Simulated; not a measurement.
A point defect in ZnSnO3

These are results of DFT PBE, scalar-relativistic, plane waves, PAW, not measurements. Settings: 420 eV cutoff, 2×2×2 k-mesh, shifted by half a step, Gaussian smearing of 0.01 eV, collinear spin.

Host crystal, relaxed:

```
Zn Sn O
1.0
     2.67114    1.54219    4.73664
    -2.67114    1.54219    4.73664
     0.00000   -3.08437    4.73664
Zn Sn O
2 2 6
Direct
  0.28340 0.28340 0.28340
  0.78340 0.78340 0.78340
  0.00186 0.00186 0.00186
  0.50186 0.50186 0.50186
  0.89330 0.21338 0.60666
  0.60666 0.89330 0.21338
  0.21338 0.60666 0.89330
  0.10666 0.71338 0.39330
  0.71338 0.39330 0.10666
  0.39330 0.10666 0.71338
```

Supercell of 40 atoms, rows in host cell vectors: 1 1 -1; -1 1 1; 1 -1 1. Atoms relax at the host's cell, keeping the symmetry that the supercell leaves at the site. The cell is small, so energies carry finite-size errors of tenths of an eV. The host's Kohn–Sham gap is 1.10 eV. Atoms are taken from and returned to the elements' standard states. Charged cells are corrected for image charges with the computed static dielectric tensor (mean 18.6) and aligned with the host's potential at far atoms (alignment terms reach 0.35 eV; the program doubts the alignment in some charges, where it is up to 0.35 eV). No band-filling term is added, and the Fermi level counts from the host's valence band top.

The defect is a foreign atom on a Sn site at (0.002, 0.002, 0.002) of the host cell.

```tsv
charge	E_f at the valence band top (eV)	over the neutral state (eV)	moment (μB)	largest move (Å)	atoms near the site
+1	1.43	-1.01	3.00	0.24	3 O at 1.83 Å, 3 O at 2.04 Å
0	2.44	0.00	4.00	0.16	3 O at 1.93 Å, 3 O at 2.10 Å, 1 Zn at 2.99 Å
-1	3.23	0.79	5.00	0.20	3 O at 2.00 Å, 3 O at 2.17 Å, 1 Zn at 2.98 Å
```

Among the charges computed the stable one is +1 at the valence band top, changing to -1 at 0.90 eV. In charge 0 the cell has partly filled bands: a level of the defect may be part filled, the carrier may sit in the host's bands, or levels may cross between the k points, so transitions that involve it are doubtful.

(1) Which element is it? Judge by the nearest distance in charge 0 and covalent radii.
A. P
B. Ta
C. Ru
D. Fe
E. S

Answers

(1) D. The nearest neighbour is O at 1.93 Å, and the summed covalent radii with O are 1.98 Å for Fe, 1.73 Å for P, 2.12 Å for Ru, 1.71 Å for S, 2.36 Å for Ta, so Fe fits best. Bonds can miss such sums by a tenth of an ångström or more.

Run times: 8 of the runs behind this needed 6.6 s to 2.3 min of wall time each (median 29 s), on 1 to 4 threads of Arm Neoverse V2 or Intel Xeon Platinum 8488C (Sapphire Rapids), where recorded. For example: PBE single point, 13 s on 4 threads; PBE relaxation (3 runs), 1.7 to 2.3 min each on 4 threads. Launch command of the longest: `dft run input.yaml --threads 4 --pin off --max-ram 10240MiB --backend cpu --events-out ev --progress --plain --runs-dir out`. The times give a sense of scale, and aren't a controlled comparison. Some machines were shared with other jobs. The program was a development build.
